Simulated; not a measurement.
A crystal relaxed with r2SCAN has space group P6_3/m (No. 176) and a = 8.077 Å, c = 4.510 Å.

```csv
atom,site,x,y,z
La,2c,0.6667,0.3333,0.7500
Xx,6h,0.6120,0.6992,0.7500
```

With r2SCAN the valence top lies at Γ and the conduction bottom at A, 3.54 eV higher; the smallest vertical gap, at Γ, is 3.57 eV. A second conduction valley, at Γ, lies only 24 meV higher, so their order isn't settled. With HSE06 the gap is 4.63 eV and direct, at Γ. Meshes: r2SCAN 6×6×6, HSE06 3×3×4.

Problem. Which element is Xx?
A. Cl
B. I
C. Br
D. F

Solution. C. Xx is Br: an 8-atom cell of LaBr3 (P6_3/m) from a materials database. La has 9 Br at 3.10–3.20 Å; Br has 3 La at 3.10–3.20 Å.

The values are computed, spin-unpolarised, and not measurements.

Spin-orbit coupling is left out.

The meshes of the hybrids are coarse, so their gaps aren't converged to the digits shown.

Time and hardware: 7 timed runs behind this (inputs of 8 atoms) took 10 to 89 s of wall time each (median 45 s), on 2 threads of AMD EPYC 7R13 (Zen 3), plus one NVIDIA H100 GPU for 2 of the runs. The hosts were shared with other jobs. The program was a development build.
